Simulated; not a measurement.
## SiO₂: 17O NMR of the central transition

Cell: a COD entry (perhaps calculated rather than measured), taken as it stands.

Space group Ima2 (No. 46); a = 10.2170, b = 7.9579, c = 4.9565 Å.

```csv
site,Wyckoff,site symmetry,x,y,z
Si,8c,1,0.8982,0.3566,0.5000
O5,8c,1,0.9207,0.1906,0.3152
O9,4b,m..,0.7500,0.4245,0.4584
O11,4a,..2,0.5000,0.0000,0.9057
```

One atom of each set is listed; the run and its k-mesh use a cell of 12 atoms with edges of 6.93, 6.93, 6.93 Å.

All values are calculated (DFT, PBE, plane waves and PAW, scalar-relativistic, 420 eV cutoff, Γ-centred 5×5×5 k-points, Fermi–Dirac smearing 0.02 eV), not measured.

17O has I = 5/2 and Q = -25.58 mb (Pyykkö 2018); at 28.2 T its Larmor frequency is ν₀ = 162.8 MHz. Only the quadrupole interaction is simulated: positions count from each site's isotropic chemical shift, and J coupling is left out, as are shift anisotropy and dipolar coupling, which fast spinning averages.

**Question.** What does the 17O spectrum (fast magic-angle spinning) show for each site?

**Answer.** 

```tsv
site	first shell	C_Q (MHz)	η	P_Q (MHz)	δ_QIS (ppm)	breadth (kHz)
O5	2 Si at 1.62 Å, angle 135°	-5.44	0.34	5.55	-6.96	2.61
O9	2 Si at 1.62 Å, angle 138°	-5.51	0.27	5.58	-7.04	2.62
O11	2 Si at 1.61 Å, angle 146°	-5.89	0.18	5.92	-7.93	2.90
```

δ_QIS = −(ν_Q²/30ν₀²)[I(I+1) − 3/4](1 + η²/3) × 10⁶ ppm with ν_Q = 3|C_Q|/[2I(2I−1)]; it falls as 1/B₀² in ppm, and the breadth as 1/B₀ in kHz.

At O5, O9 and O11 V_zz runs parallel to the line that joins its two neighbours (within 2°) in each case.

The largest force is 0.4 eV/Å, so the atoms aren't at the calculated equilibrium and relaxing them would move these values.

Time and hardware: the run behind this (12 atoms in its input) took 27 s (wall time) on one thread of Arm Neoverse V2. Command: `dft run input.yaml --threads 1 --pin off --max-ram 2560MiB --backend cpu --events-out ev --progress --plain --runs-dir out`. The host was shared with other jobs. The program was a development build.
